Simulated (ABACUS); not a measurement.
# BeNi (Pm-3m) in ABACUS: equation of state

Aim: energy against volume of BeNi in PBE, for its equilibrium volume and stiffness.

All numbers are computed with ABACUS 3.10.1; they aren't measurements. Logs are shortened: lines on timing, memory, paths and dates and some standing lists are left out, and cuts for length are marked.

### 1 The structure

The structure is cubic, space group Pm-3m (No. 221). The conventional cell has a = 2.587 Å, b = 2.587 Å, c = 2.587 Å, α = 90.00°, β = 90.00°, γ = 90.00°. Ni (site symmetry m-3m) has 8 Be at 2.24 Å as nearest neighbours. Be (site symmetry m-3m) is surrounded by 8 Ni at 2.24 Å.

The cell comes from a database or a generator and needn't be the stable form of this composition.

### 2 Equation of state, PBE, collinear spin, ferromagnetic start, 8.14 Å³/atom (volume scaled by 0.94)

The input, INPUT:

```
INPUT_PARAMETERS
suffix              BeNi
calculation         scf
basis_type          pw
pseudo_dir          ./
symmetry            1
dft_functional      pbe
ecutwfc             98
pseudo_rcut         10
nspin               2
nbands              16
ks_solver           dav
smearing_method     fd
smearing_sigma      0.00367493
scf_thr             1e-08
scf_nmax            100
mixing_type         broyden
mixing_beta         0.4
cal_force           1
cal_stress          1
kpar                4
```

The input, STRU:

```
ATOMIC_SPECIES
Ni 58.6934 Ni.upf
Be 9.0122 Be.upf

LATTICE_CONSTANT
1.8897261246

LATTICE_VECTORS
2.5341888616 0.0000000000 0.0000000000
0.0000000000 2.5341888616 0.0000000000
0.0000000000 0.0000000000 2.5341888616

ATOMIC_POSITIONS
Direct

Ni
0.0
1
0.5000000000 0.5000000000 0.5000000000 1 1 1 mag 1

Be
0.0
1
0.0000000000 0.0000000000 0.0000000000 1 1 1 mag 0
```

The input, KPT:

```
K_POINTS
0
Gamma
10 10 10 0 0 0
```

Potentials or basis: PseudoDojo NC SR 0.4.1 PBE standard, plane waves.

Command:

```
$ OMP_NUM_THREADS=1 mpirun -np 4 abacus > log
```

running log:

```text
ABACUS v3.10.1

               Atomic-orbital Based Ab-initio Computation at UStc

 ------------------------------------------------------------------------------------

 READING GENERAL INFORMATION
                           global_out_dir = OUT.BeNi/
                           global_in_card = INPUT
                               pseudo_dir = ./
                              orbital_dir =
                                    DSIZE = 4
                                    GSIZE = 1

 READING UNITCELL INFORMATION
                                    ntype = 2
                  lattice constant (Bohr) = 1.88973
              lattice constant (Angstrom) = 1

 READING ATOM TYPE 1
                               atom label = Ni
                      L=0, number of zeta = 1
                      L=1, number of zeta = 1
                      L=2, number of zeta = 1
             number of atom for this type = 1
               magnetization of element 1 = 1

 READING ATOM TYPE 2
                               atom label = Be
                      L=0, number of zeta = 1
                      L=1, number of zeta = 1
                      L=2, number of zeta = 1
             number of atom for this type = 1
               magnetization of element 2 = 0

                        TOTAL ATOM NUMBER = 2
DIRECT COORDINATES
    atom                   x                   y                   z     mag                  vx                  vy                  vz
taud_Ni1            0.5000000000        0.5000000000        0.5000000000  1.0000        0.0000000000        0.0000000000        0.0000000000
taud_Be1            0.0000000000        0.0000000000        0.0000000000  0.0000        0.0000000000        0.0000000000        0.0000000000

                          Volume (Bohr^3) = 109.828
                             Volume (A^3) = 16.2748

 Lattice vectors: (Cartesian coordinate: in unit of a_0)
             +2.53419                  +0                  +0
                   +0            +2.53419                  +0
                   +0                  +0            +2.53419
 Reciprocal vectors: (Cartesian coordinate: in unit of 2 pi/a_0)
            +0.394604                  -0                  +0
                   -0           +0.394604                  -0
                   +0                  -0           +0.394604
 The esolver type has been set to : ksdft_pw

                PAO radial cut off (Bohr) = 10

 Read in pseudopotential file is Ni.upf
                     pseudopotential type = NC
          exchange-correlation functional = PBE
                 nonlocal core correction = 1
                        valence electrons = 18
                                     lmax = 2
                           number of zeta = 4
                     number of projectors = 6
                           L of projector = 0
                           L of projector = 0
                           L of projector = 1
                           L of projector = 1
                           L of projector = 2
                           L of projector = 2
                PAO radial cut off (Bohr) = 10

 Read in pseudopotential file is Be.upf
                     pseudopotential type = NC
          exchange-correlation functional = PBE
                 nonlocal core correction = 0
                        valence electrons = 4
                                     lmax = 1
                           number of zeta = 2
                     number of projectors = 4
                           L of projector = 0
                           L of projector = 0
                           L of projector = 1
                           L of projector = 1
     initial pseudo atomic orbital number = 12
 The readin total magnetization is 1

 SETUP THE ELECTRONS NUMBER
            electron number of element Ni = 18
      total electron number of element Ni = 18
            electron number of element Be = 4
      total electron number of element Be = 4
            AUTOSET number of electrons:  = 22
                           occupied bands = 11
                                   NBANDS = 16
                                   NLOCAL = 18

%%%%%%%%%%%%%%%%%%%%%%%%%%%%%%%%%%%%%%%%%%%%%%%%%%%%%%%%%%%%%%%%%%%%%%%%%%%%%%%%%%%%%%%%%%%%%%%%%%%%%%%%%%
 Warning: the number of valence electrons in pseudopotential > 10 for Ni: [Ar] 3d8 4s2
 Warning: the number of valence electrons in pseudopotential > 2 for Be: [He] 2s2
 Pseudopotentials with additional electrons can yield (more) accurate outcomes, but may be less efficient.
 If you're confident that your chosen pseudopotential is appropriate, you can safely ignore this warning.
%%%%%%%%%%%%%%%%%%%%%%%%%%%%%%%%%%%%%%%%%%%%%%%%%%%%%%%%%%%%%%%%%%%%%%%%%%%%%%%%%%%%%%%%%%%%%%%%%%%%%%%%%%

 SETUP THE PLANE WAVE BASIS
 energy cutoff for charge/potential (unit:Ry) = 392
[... 64 lines left out ...]
                     BRAVAIS LATTICE NAME = 01. Cubic P (simple)
                                    ibrav = 1
                       right hand lattice = 1
(for k-lattice: )
                             BRAVAIS TYPE = 1
                     BRAVAIS LATTICE NAME = 01. Cubic P (simple)
                                    ibrav = 1
                       right hand lattice = 1
                        ROTATION MATRICES = 48
                               nkstot_ibz = 56
K-POINTS REDUCTION ACCORDING TO SYMMETRY
     IBZ    DIRECT_X    DIRECT_Y    DIRECT_Z  WEIGHT  ibz2bz
       1  0.00000000  0.00000000  0.00000000  0.0010       0
       2  0.10000000  0.00000000  0.00000000  0.0060       1
       3  0.20000000  0.00000000  0.00000000  0.0060       2
       4  0.30000000  0.00000000  0.00000000  0.0060       3
       5  0.40000000  0.00000000  0.00000000  0.0060       4
       6  0.50000000  0.00000000  0.00000000  0.0030       5
[... 22 lines left out ...]
      29  0.40000000  0.20000000  0.10000000  0.0480     124
      30  0.50000000  0.20000000  0.10000000  0.0240     125
[... 26 further k points ...]

                               nkstot now = 56
[... K-POINTS DIRECT COORDINATES: 56 rows ...]

           k-point number in this process = 14
       minimum distributed K point number = 14
[... stars of the k points ...]
                             nks(nspin=2) = 28
                          nkstot(nspin=2) = 112

[... K-POINTS CARTESIAN COORDINATES: 28 rows ...]

[... K-POINTS DIRECT COORDINATES: 28 rows ...]

 SETUP PLANE WAVES FOR WAVE FUNCTIONS
     energy cutoff for wavefunc (unit:Ry) = 98
              fft grid for wave functions = [ 32, 32, 32 ]
                    number of plane waves = 2109
                         number of sticks = 197

 PARALLEL PW FOR WAVE FUNCTIONS
     PROC   COLUMNS(POT)             PW
        1            197           2109
 --------------- sum -------------------
        1            197           2109

 SETUP NONLOCAL PSEUDOPOTENTIALS IN PLANE WAVE BASIS
 Ni non-local projectors:
 projector 1 L=0
 projector 2 L=0
 projector 3 L=1
 projector 4 L=1
 projector 5 L=2
 projector 6 L=2
 Be non-local projectors:
 projector 1 L=0
 projector 2 L=0
 projector 3 L=1
 projector 4 L=1
      TOTAL NUMBER OF NONLOCAL PROJECTORS = 26

 Init Non-Local PseudoPotential table :
 Init Non-Local-Pseudopotential done.

                                     npwx = 1815

 Make real space PAO into reciprocal space.
       max mesh points in Pseudopotential = 1001
     dq(describe PAO in reciprocal space) = 0.01
                                    max q = 1192

 number of pseudo atomic orbitals for Ni is 4
WARNING: norm of atomic wavefunction # 4 of atomic type Ni is 0.999945, renormalized

 number of pseudo atomic orbitals for Be is 2
WARNING: norm of atomic wavefunction # 2 of atomic type Be is 0.999955, renormalized

 -------------------------------------------
 SELF-CONSISTENT
 -------------------------------------------
                                 init_chg = atomic

 PW ALGORITHM --------------- ION=   1  ELEC=   1--------------------------------
 Notice: Threshold on eigenvalues was too large.
 hsover_error=0.22 > DRHO=0.0222845
 Origin diag ethr = 0.01
 New diag ethr = 0.000101293
          total magnetism (Bohr mag/cell) = 0.235157
       absolute magnetism (Bohr mag/cell) = 0.330649
                        nelec for spin up = 11.1176
                      nelec for spin down = 10.8824

 Density error is 0.0227598484251
                          Error Threshold = 0.000101293125475
----------------------------------------------------------
     Energy           Rydberg                 eV
----------------------------------------------------------
 E_KohnSham     -363.5457342074      -4946.2934688135
 E_Harris       -364.5574226821      -4960.0581966705
 E_Fermi        1.2615576710         17.1643726812
----------------------------------------------------------
[... 135 lines left out ...]
 Density error is 1.00466842065e-09
                          Error Threshold = 4.6273086556e-11
----------------------------------------------------------
     Energy           Rydberg                 eV
----------------------------------------------------------
 E_KohnSham     -363.5518735209      -4946.3769984597
 E_KS(sigma->0) -363.5515631464      -4946.3727755981
 E_Harris       -363.5519143945      -4946.3775545734
 E_band         -33.5087594065       -455.9100608389
 E_one_elec     -197.5888227062      -2688.3338499163
 E_Hartree      107.5023252343       1462.6441714350
 E_xc           -47.9109207391       -651.8615184780
 E_Ewald        -225.5538345609      -3068.8173557771
 E_entropy(-TS) -0.0006207490        -0.0084457233
 E_descf        0.0000000000         0.0000000000
 E_exx          0.0000000000         0.0000000000
 E_Fermi        1.2606059659         17.1514240691
----------------------------------------------------------

 charge density convergence is achieved
 final etot is -4946.3769985 eV
 EFERMI = 17.151424069 eV

 STATE ENERGY(eV) AND OCCUPATIONS    NSPIN == 2
SPIN UP :
 1/14 kpoint (Cartesian) = 0.0000 0.0000 0.0000 (1791 pws)
       1       -86.6660     0.00100000
       2       -82.2903     0.00100000
       3       -47.0028     0.00100000
       4       -47.0028     0.00100000
       5       -47.0028     0.00100000
       6        6.16969     0.00100000
[... 8 lines left out ...]
      15        31.8853        0.00000
      16        31.8853        0.00000
[... 76 lines left out ...]
       3       -47.1028     0.00300000
       4       -46.9942     0.00300000
       5       -46.9942     0.00300000
       6        9.83108     0.00300000
[... 8 lines left out ...]
      15        32.4281        0.00000
      16        34.6485        0.00000

[... levels at 22 further k points ...]

------------------------------------------------------------------------------------------
 TOTAL-FORCE (eV/Angstrom)
------------------------------------------------------------------------------------------
                       Ni1         0.0000000000         0.0000000000         0.0000000000
                       Be1         0.0000000000         0.0000000000         0.0000000000
------------------------------------------------------------------------------------------

----------------------------------------------------------------
 TOTAL-STRESS (KBAR)
----------------------------------------------------------------
       207.1014440857        -0.0000000000        -0.0000000000
         0.0000000000       207.1014440857        -0.0000000000
        -0.0000000000        -0.0000000000       207.1014440857
----------------------------------------------------------------
 TOTAL-PRESSURE: 207.101444 KBAR

 --------------------------------------------
 !FINAL_ETOT_IS -4946.3769984597083749 eV
 --------------------------------------------
```

It took 9.9 s on 4 MPI ranks of Intel Xeon Platinum 8259CL at 2.50GHz (Skylake/Cascade Lake), shared host; peak memory 0.32 GiB.

Results:

* Free energy: -4946.3770 eV
* Pressure: 20.7 GPa
* Band gap on the k mesh: none (metal or under the smearing width)
* Net moment: 0.00 μB per cell
* Absolute moment: 0.00 μB per cell

(Part 1 of 2 ends here.)
